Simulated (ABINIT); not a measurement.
# TiTeSe (P3m1) in ABINIT: settings compared, part 2 of 2

ABINIT 10.8.3 (patched build). Earlier steps stand in the parts before.

**3. Relaxation of cell and atoms, PBE+D3**

Input file run.py:

```python
import json, os
import numpy as np
from ase.constraints import FixSymmetry
from ase.optimize import LBFGS
from ase.filters import FrechetCellFilter
from ase.units import GPa
from ase.calculators.mixing import SumCalculator
from dftd3.ase import DFTD3
from ase.calculators.abinit import Abinit, AbinitProfile
from ase import Atoms

atoms = Atoms(['Te', 'Se', 'Ti'],
              cell=[[3.6851279116, 0.0, 0.0], [-1.8425639558, 3.1914143876, 0.0], [0.0, 0.0, 6.6347506049]],
              scaled_positions=[[0.6666666667, 0.3333333333, 0.25166794], [0.3333333333, 0.6666666667, 0.76961768], [0.0, 0.0, 0.97871539]],
              pbc=True)

profile = AbinitProfile(command='abinit', pp_paths=[os.path.abspath('pseudos')])
params = dict(
    pps='pawxml', xc='PBE',
    chksymtnons=0,
    tolsym=1e-05,
    ecut=408.1708,
    pawecutdg=816.3416,
    pawxcdev=0,
    pawovlp=-1,
    kptopt=1,
    ngkpt=[8, 8, 4],
    nshiftk=1,
    shiftk=[0.0, 0.0, 0.0],
    ixc=11,
    nband=16,
    occopt=3,
    tsmear=0.05,
    nstep=100,
    tolvrs=1e-09,
    prtwf=0,
    prtden=0,
    ecutsm=0.5,
)

atoms.calc = SumCalculator([Abinit(profile=profile, directory='run', **params), DFTD3(method='pbe', damping='d3zero')])
atoms.set_constraint(FixSymmetry(atoms, symprec=1e-4))
opt = LBFGS(FrechetCellFilter(atoms), trajectory='opt.traj')
converged = opt.run(fmax=0.05, steps=30)
print('converged', converged)
print('cell (A)', np.round(atoms.cell[:], 5).tolist())
energy = atoms.get_potential_energy()
forces = atoms.get_forces()
stress = atoms.get_stress()
print(f'energy {energy:.6f} eV')
print('forces (eV/A)')
print(np.round(forces, 5))
print('stress (GPa, Voigt, tension positive)', np.round(stress / GPa, 4))
json.dump(dict(energy=energy, forces=forces.tolist(), stress=stress.tolist(), cell=atoms.cell.tolist(), frac=atoms.get_scaled_positions(wrap=False).tolist()), open('results.json', 'w'))
```

Potentials or basis: JTH PAW PBE v2.0.

Command:

```console
> python run.py
```

Standard output:

```text
Step          Energy          fmax
LBFGS:    0    -2086.537716        0.247778
LBFGS:    1    -2086.539486        0.212032
LBFGS:    2    -2086.548949        0.160156
LBFGS:    3    -2086.550628        0.168520
LBFGS:    4    -2086.554303        0.155854
LBFGS:    5    -2086.555220        0.114237
LBFGS:    6    -2086.555644        0.078995
LBFGS:    7    -2086.555890        0.064622
LBFGS:    8    -2086.556727        0.105987
LBFGS:    9    -2086.557907        0.132166
LBFGS:   10    -2086.559294        0.110412
LBFGS:   11    -2086.560103        0.058680
LBFGS:   12    -2086.560442        0.031621
converged True
cell (A) [[3.63566, 0.0, 0.0], [-1.81783, 3.14857, 0.0], [0.0, 0.0, 6.41199]]
energy -2086.560442 eV
forces (eV/A)
[[-0.      -0.       0.00208]
 [ 0.       0.      -0.03272]
 [ 0.       0.       0.03064]]
stress (GPa, Voigt, tension positive) [-0.1061 -0.1061 -0.1306  0.      0.     -0.    ]
```

abinit.in:

```text
chksymtnons 0
ecut 408.1708 eV
ecutsm 0.5
ixc 11
kptopt 1
natom 3
nband 16
ngkpt
8 8 4
nshiftk 1
nsppol 1
nstep 100
occopt 3
pawecutdg 816.3416 eV
pawovlp -1
pawxcdev 0
prtden 0
prtwf 0
shiftk
0.0 0.0 0.0
tolsym 1e-05
tolvrs 1e-09
tsmear 0.05 eV
#Definition of the unit cell
acell
1.00000000000000 1.00000000000000 1.00000000000000 Angstrom
rprim
3.63565627808203 0.00000000000000 0.00000000000000
-1.81782813904102 3.14857069624742 0.00000000000000
0.00000000000000 0.00000000000000 6.41198965632469
chkprim 0 # Allow non-primitive cells
#Definition of the atom types
ntypat 3
znucl 22 34 52
#Enumerate different atomic species
typat
 3 2 1
pseudos "./pseudos/Ti.GGA_PBE-JTH.xml,
./pseudos/Se.GGA_PBE-JTH.xml,
./pseudos/Te.GGA_PBE-JTH.xml"
#Definition of the atoms
xcart
3.43519732697085 1.98331210104944 3.22197829464767
0.00000000034352 3.96662420229722 9.16122157307004
0.00000000034352 -0.00000000019833 11.85062111466127
chkexit 1 # abinit.exit file in the running directory terminates after the current SCF
```

abinit.abo:

```text
.Version 10.8.3 of ABINIT
 Symmetries : space group P3 m 1 (#156); Bravais hP (primitive hexag.)
================================================================================
 Values of the parameters that define the memory need of the present run
     intxc =       0    ionmov =       0      iscf =      17    lmnmax =      18
     lnmax =       6     mgfft =      45  mpssoang =       3    mqgrid =    3001
     natom =       3  nloc_mem =       2    nspden =       1   nspinor =       1
    nsppol =       1      nsym =       6    n1xccc =       1    ntypat =       3
    occopt =       3   xclevel =       2
       mpw =        1400          nfft =       25920          nkpt =          35
 PAW method is used; the additional fine FFT grid is defined by:
   mgfftf=        60    nfftf =     77760
================================================================================
================================================================================

--------------------------------------------------------------------------------
------------- Echo of variables that govern the present computation ------------
--------------------------------------------------------------------------------
 -outvars: echo values of preprocessed input variables --------
            acell      1.8897261259E+00  1.8897261259E+00  1.8897261259E+00 Bohr
              amu      4.78800000E+01  7.89600000E+01  1.27600000E+02
          chkexit           1
          chkprim           0
      chksymtnons           0
             ecut      1.50000002E+01 Hartree
           ecutsm      5.00000000E-01 Hartree
              ixc          11
         kptrlatt        8    0    0      0    8    0      0    0    4
          kptrlen      4.84676175E+01
            natom           3
            nband          16
            ngfft          24      24      45
          ngfftdg          36      36      60
             nkpt          35
            nstep         100
             nsym           6
           ntypat           3
           occopt           3
        pawecutdg      3.00000005E+01 Hartree
          pawovlp     -1.0000000000E+00
         pawxcdev           0
           prtden           0
            prtwf           0
            rprim      3.6356562781E+00  0.0000000000E+00  0.0000000000E+00
                      -1.8178281390E+00  3.1485706962E+00  0.0000000000E+00
                       0.0000000000E+00  0.0000000000E+00  6.4119896563E+00
          spgroup         156
           tolvrs      1.00000000E-09
           tsmear      1.83746611E-03 Hartree
            typat      3  2  1
           useylm           1
           xangst      1.8178281392E+00  1.0495235653E+00  1.7049974864E+00
[... 156 lines left out ...]
 cartesian coordinates (angstrom) at end:
    1      1.81782813915464     1.04952356527150     1.70499748639497
    2      0.00000000011362     2.09904713068731     4.84790967721272
    3      0.00000000011363    -0.00000000014430     6.27107862467028

 cartesian forces (hartree/bohr) at end:
    1     -0.00000000000000    -0.00000000000000    -0.00041587306073
    2     -0.00000000000000    -0.00000000000000    -0.00048870668339
    3     -0.00000000000000    -0.00000000000000     0.00090457974412
 frms,max,avg= 3.6969193E-04 9.0457974E-04   0.000E+00  0.000E+00 -8.873E-06 h/b

 cartesian forces (eV/Angstrom) at end:
    1     -0.00000000000000    -0.00000000000000    -0.02138505260504
    2     -0.00000000000000    -0.00000000000000    -0.02513030806635
    3     -0.00000000000000    -0.00000000000000     0.04651536067140
 frms,max,avg= 1.9010324E-02 4.6515361E-02   0.000E+00  0.000E+00 -4.563E-04 e/A
 length scales=  1.889726125908  1.889726125908  1.889726125908 bohr
              =  1.000000000000  1.000000000000  1.000000000000 angstroms
 Fermi (or HOMO) energy (hartree) =  -0.04483   Average Vxc (hartree)=  -0.36306
 Eigenvalues (hartree) for nkpt=  35  k points:
 kpt#   1, nband= 16, wtk=  0.00391, kpt=  0.0000  0.0000  0.0000 (reduced coord)
  -2.16003   -1.28705   -1.28705   -1.28595   -0.54429   -0.47192   -0.23996   -0.12755
  -0.12755   -0.05780   -0.02960   -0.02960   -0.01371   -0.00663   -0.00663    0.07512
      occupation numbers for kpt#   1
   2.00000    2.00000    2.00000    2.00000    2.00000    2.00000    2.00000    2.00000
   2.00000    1.99828    0.00050    0.00050    0.00000    0.00000    0.00000    0.00000
 prteigrs : prtvol=0 or 1, do not print more k-points.

--- !EnergyTerms
iteration_state     : {dtset: 1, }
comment             : Components of total free energy in Hartree
kinetic             :  1.35749310154297E+01
hartree             :  2.42965698647755E+01
xc                  : -1.36425402728379E+01
Ewald energy        : -4.66695917157648E+01
psp_core            :  8.08469872555073E+00
local_psp           : -6.41760968794709E+01
PAW spherical_terms :  1.88167534958842E+00
internal            : -7.66503539127292E+01
'-kT*entropy'       : -4.48311800424950E-04
total_energy        : -7.66508022245296E+01
total_energy_eV     : -2.08577458539597E+03
...

--- !EnergyTermsDC
iteration_state     : {dtset: 1, }
comment             : '"Double-counting" decomposition of free energy'
band_energy         : -1.56877771947099E+01
Ewald energy        : -4.66695917157648E+01
psp_core            :  8.08469872555073E+00
xc_dc               : -2.76999579945506E+01
PAW spherical_terms :  5.32227883432164E+00
internal            : -7.66503493451529E+01
'-kT*entropy'       : -4.48311800424950E-04
total_energy_dc     : -7.66507976569533E+01
total_energy_dc_eV  : -2.08577446110589E+03
...

--- !EnergyTermsWithPAWCore
iteration_state     : {dtset: 1, }
comment             : 'Components of total free energy, including PAW core contributions'
Total energy        : -1.00786001803935E+04
Total energy DC     : -1.00786001758259E+04
Total energy (eV)   : -2.74252682327502E+05
Total energy DC (eV): -2.74252682203212E+05
...

 Cartesian components of stress tensor (hartree/bohr^3)
  sigma(1 1)= -3.95695363E-05  sigma(3 2)=  0.00000000E+00
  sigma(2 2)= -3.95695363E-05  sigma(3 1)=  0.00000000E+00
  sigma(3 3)= -5.05238958E-05  sigma(2 1)=  0.00000000E+00

-Cartesian components of stress tensor (GPa)         [Pressure=  1.2716E+00 GPa]
- sigma(1 1)= -1.16417595E+00  sigma(3 2)=  0.00000000E+00
- sigma(2 2)= -1.16417595E+00  sigma(3 1)=  0.00000000E+00
- sigma(3 3)= -1.48646434E+00  sigma(2 1)=  0.00000000E+00

== END DATASET(S) ==============================================================
================================================================================

 -outvars: echo values of variables after computation  --------
            acell      1.8897261259E+00  1.8897261259E+00  1.8897261259E+00 Bohr
           etotal     -7.6650797657E+01
            fcart     -0.0000000000E+00 -0.0000000000E+00 -4.1587306073E-04
                      -0.0000000000E+00 -0.0000000000E+00 -4.8870668339E-04
                      -0.0000000000E+00 -0.0000000000E+00  9.0457974412E-04
            rprim      3.6356562781E+00  0.0000000000E+00  0.0000000000E+00
                      -1.8178281390E+00  3.1485706962E+00  0.0000000000E+00
                       0.0000000000E+00  0.0000000000E+00  6.4119896563E+00
           strten     -3.9569536337E-05 -3.9569536337E-05 -5.0523895831E-05
                       0.0000000000E+00  0.0000000000E+00  0.0000000000E+00
           xangst      1.8178281392E+00  1.0495235653E+00  1.7049974864E+00
                       1.1362264879E-10  2.0990471307E+00  4.8479096772E+00
                       1.1362637726E-10 -1.4430437528E-10  6.2710786247E+00
             xred      6.6666666668E-01  3.3333333329E-01  2.6590771005E-01
                       3.3333333334E-01  6.6666666662E-01  7.5606947875E-01
                       8.3374788555E-12 -4.5831708798E-11  9.7802382112E-01
 Calculation completed.
```

Results:

| Quantity | Value |
| --- | --- |
| Free energy | -2086.5603 eV |
| Relaxed volume | 24.47 Å³/atom |
| Relaxed cell | a = 3.636 Å, b = 3.636 Å, c = 6.412 Å, α = 90.00°, β = 90.00°, γ = 120.00° |
| Space group after relaxing (to 0.05 Å) | P3m1 (No. 156) |
| Energy gained by relaxing | 7.6 meV/atom |
| Ionic steps | 13 |
| Pressure after relaxing | 0.1 GPa |
| Largest force after relaxing | 0.033 eV/Å |
| Band gap on the k mesh | none (metal or under the smearing width) |
| Valence electrons inside the program's atomic spheres | Te 3.13; Se 4.00; Ti 10.10 |
| Dispersion energy per atom | -0.262 eV |

Forces on the atoms (eV/Å):
```
Te   0.000  0.000  0.002
Se   0.000  0.000 -0.033
Ti   0.000  0.000  0.031
```

The path:
```
step  energy change (eV)  largest force (eV/Å)  pressure (GPa)  volume (Å³)
   1              0.0000                0.2478           -0.46        78.03
   2             -0.0018                0.2120           -0.51        77.95
   3             -0.0112                0.1600           -0.80        76.97
   4             -0.0129                0.1654           -0.76        76.58
   5             -0.0166                0.0930           -0.40        75.38
   6             -0.0175                0.0169           -0.15        74.95
   7             -0.0179                0.0364            0.00        74.85
   8             -0.0182                0.0651            0.07        74.81
   9             -0.0190                0.1072            0.19        74.66
  10             -0.0202                0.1346            0.32        74.32
  11             -0.0216                0.1135            0.36        73.82
  12             -0.0224                0.0607            0.25        73.49
  13             -0.0227                0.0327            0.11        73.40
```

Final structure:
```cif
data_structure
_symmetry_space_group_name_H-M 'P 1'
_symmetry_Int_Tables_number 1
_cell_length_a 3.6357
_cell_length_b 3.6357
_cell_length_c 6.4120
_cell_angle_alpha 90.000
_cell_angle_beta 90.000
_cell_angle_gamma 120.000
_cell_volume 73.40
loop_
_atom_site_label
_atom_site_type_symbol
_atom_site_fract_x
_atom_site_fract_y
_atom_site_fract_z
_atom_site_occupancy
Te1 Te 0.66667 0.33333 0.26591 1
Se1 Se 0.33333 0.66667 0.75607 1
Ti1 Ti 0.00000 0.00000 0.97802 1
```

Caveat: the log and the count of SCF iterations are those of the last ABINIT call alone.

**4. Relaxation of cell and atoms, PBE+D3(BJ)**

Edit run.py of step 3 so:

```diff
@@ -40,3 +40,3 @@
 
-atoms.calc = SumCalculator([Abinit(profile=profile, directory='run', **params), DFTD3(method='pbe', damping='d3zero')])
+atoms.calc = SumCalculator([Abinit(profile=profile, directory='run', **params), DFTD3(method='pbe', damping='d3bj')])
 atoms.set_constraint(FixSymmetry(atoms, symprec=1e-4))
```

Command:

```console
> python run.py
```

The run converged. Its results:

| Property | Result |
| --- | --- |
| Free energy | -2087.1589 eV |
| Relaxed volume | 23.05 Å³/atom |
| Relaxed cell | a = 3.581 Å, b = 3.581 Å, c = 6.226 Å, α = 90.00°, β = 90.00°, γ = 120.00° |
| Space group after relaxing (to 0.05 Å) | P3m1 (No. 156) |
| Energy gained by relaxing | 30.6 meV/atom |
| Ionic steps | 13 |
| Pressure after relaxing | 0.1 GPa |
| Largest force after relaxing | 0.042 eV/Å |
| Band gap on the k mesh | none (metal or under the smearing width) |
| Valence electrons inside the program's atomic spheres | Te 3.14; Se 3.99; Ti 10.13 |
| Dispersion energy per atom | -0.482 eV |

Forces in eV/Å, atoms in the order of the input:
```
Te   0.000  0.000 -0.021
Se   0.000  0.000 -0.021
Ti   0.000  0.000  0.042
```

Stress tensor (GPa, compression positive):
```
 0.10  0.00  0.00
 0.00  0.10  0.00
 0.00  0.00 -0.01
```

The path:
```tsv
step	energy change (eV)	largest force (eV/Å)	pressure (GPa)	volume (Å³)
1	0.0000	0.2135	-2.08	78.03
2	-0.0061	0.2185	-1.87	77.65
3	-0.0458	0.5230	0.68	73.21
4	-0.0522	0.4798	0.75	72.64
5	-0.0701	0.0820	0.25	70.63
6	-0.0717	0.0724	-0.07	71.06
7	-0.0740	0.0674	-0.47	71.40
8	-0.0778	0.0665	-0.91	71.55
9	-0.0839	0.1240	-1.20	71.15
10	-0.0885	0.1704	-0.94	70.22
11	-0.0906	0.1334	-0.39	69.46
12	-0.0915	0.0894	-0.01	69.18
13	-0.0917	0.0420	0.07	69.15
```

Final structure:
```cif
data_structure
_symmetry_space_group_name_H-M 'P 1'
_symmetry_Int_Tables_number 1
_cell_length_a 3.5811
_cell_length_b 3.5811
_cell_length_c 6.2262
_cell_angle_alpha 90.000
_cell_angle_beta 90.000
_cell_angle_gamma 120.000
_cell_volume 69.15
loop_
_atom_site_label
_atom_site_type_symbol
_atom_site_fract_x
_atom_site_fract_y
_atom_site_fract_z
_atom_site_occupancy
Te1 Te 0.66667 0.33333 0.27579 1
Se1 Se 0.33333 0.66667 0.74584 1
Ti1 Ti 0.00000 0.00000 0.97837 1
```

Levels at points of the mesh, in eV from the Fermi level:
```
           k point  band 10  band 11  band 12  band 13  band 14  band 15
(0.00, 0.00, 0.00)    -0.20     0.47     0.47     0.87     1.18     1.18
(0.50, 0.00, 0.00)    -2.53    -2.34    -0.94     0.03     1.37     1.71
(0.00, 0.00, 0.50)    -2.14     0.46     0.46     0.89     0.89     1.21
(0.50, 0.00, 0.50)    -2.50    -1.27    -0.52    -0.21     1.37     1.68
```

Caveat: the log and the count of SCF iterations are those of the last ABINIT call alone.

**5. Overview**

| level | dispersion computed by | gap on the mesh (eV) | pressure (GPa) | relaxed volume (Å³/atom) | largest force (eV/Å) |
| --- | --- | --- | --- | --- | --- |
| PBE | - | none | 0.1 | 25.97 | 0.04 |
| PBE+D3 | simple-dftd3 1.7.0 | none | 0.1 | 24.47 | 0.03 |
| PBE+D3(BJ) | simple-dftd3 1.7.0 | none | 0.1 | 23.05 | 0.04 |

Alike in all rows: task relaxation of cell and atoms; potentials or basis JTH PAW PBE v2.0; no spin polarisation; cell relaxed; k mesh 8 × 8 × 4; cutoff (eV) 408; smearing fermi-dirac 0.05 eV.

Caveats: this functional lacks dispersion, which binds the layers, so the pressure and a relaxed spacing across them are unreliable (some runs).

Absolute energies hang on the potentials; compare differences alone.
